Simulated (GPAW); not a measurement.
Something may be wrong with this GPAW 26.7.0 calculation of HfTe2.

File run.py:

```python
from ase.calculators.mixing import SumCalculator
from ase.dft.bandgap import bandgap
from ase.io import read, write
from ase.units import GPa
from dftd3.ase import DFTD3
from gpaw import GPAW, PW, setup_paths

setup_paths.insert(0, '.')

atoms = read('HfTe2.cif')

calc = GPAW(mode=PW(600),
            xc='PBEsol',
            kpts={'size': (4, 4, 2), 'gamma': True},
            occupations={'name': 'fermi-dirac', 'width': 0.05},
            nbands=11,
            convergence={'density': 1e-05, 'energy': 1e-05},
            maxiter=100,
            txt='gpaw.txt')
atoms.calc = SumCalculator([calc, DFTD3(method='pbesol', damping='d3zero')])
energy = atoms.get_potential_energy()
forces = atoms.get_forces()
stress = atoms.get_stress()
calc.write('gs.gpw')
write('result.traj', atoms)
print(f'Energy: {energy:.6f} eV')
print('Forces (eV/A):')
print(forces.round(4))
print('Stress (GPa):', (stress / GPa).round(3))
print('Fermi level:', round(calc.get_fermi_level(), 4), 'eV')
print(f'Gap: {bandgap(calc)[0]:.4f} eV, direct: {bandgap(calc, direct=True)[0]:.4f} eV')
```

File HfTe2.cif:

```cif
data_HfTe2
_cell_length_a 3.98796858
_cell_length_b 3.99524639
_cell_length_c 6.98041067
_cell_angle_alpha 92.12555487
_cell_angle_beta 88.25300727
_cell_angle_gamma 119.13115585
_space_group_name_H-M_alt 'P1'
_space_group_name_Hall 'P 1'
_space_group_IT_number 1
loop_
_space_group_symop_operation_xyz
'x,y,z'
loop_
_atom_site_label
_atom_site_type_symbol
_atom_site_symmetry_multiplicity
_atom_site_Wyckoff_symbol
_atom_site_fract_x
_atom_site_fract_y
_atom_site_fract_z
_atom_site_occupancy
Hf1 Hf 1 a 0.0000000000 0.0000000000 0.0000000000 1
Te1 Te 1 a 0.6666666667 0.3333333333 0.7526993500 1
Te2 Te 1 a 0.3333333333 0.6666666667 0.2473006500 1
```

Potentials or basis: PAW data sets generated in the run's folder for this functional, pw.

Command:

```console
$ gpaw-setup -f PBEsol Hf Te
$ OMP_NUM_THREADS=1 python run.py
```

gpaw.txt:

```text
__  _  _
 | _ |_)|_||  |
 |__||  | ||/\| - 26.7.0

Input parameters:
  mode=PW(ecut=600.0),
  convergence={'density': 1e-05, 'energy': 1e-05},
  kpts=MonkhorstPack(size=(4, 4, 2), gamma=True),
  maxiter=100,
  nbands=11,
  occupations=Occupations(name='fermi-dirac', width=0.05),
  xc=XC(name='PBEsol')
```

On the terminal:

```text
Traceback (most recent call last):
[... 19 lines left out ...]
  File "new/builder.py", line 564, in calculate_number_of_bands
ValueError: Too few bands!  Electrons: 24.0, bands: 11
```

Q: What happened, and what is wrong with the input?

A: The program refused the input. The input holds a flaw that was put in on purpose: fewer bands than the electrons need (nbands = 11).

Cost: the PBEsol+D3 single point behind this (3 atoms in its input) lasted 2.6 s of wall time on one thread of AMD EPYC 9R45 (Zen 5). The host was shared, so the time is rough.
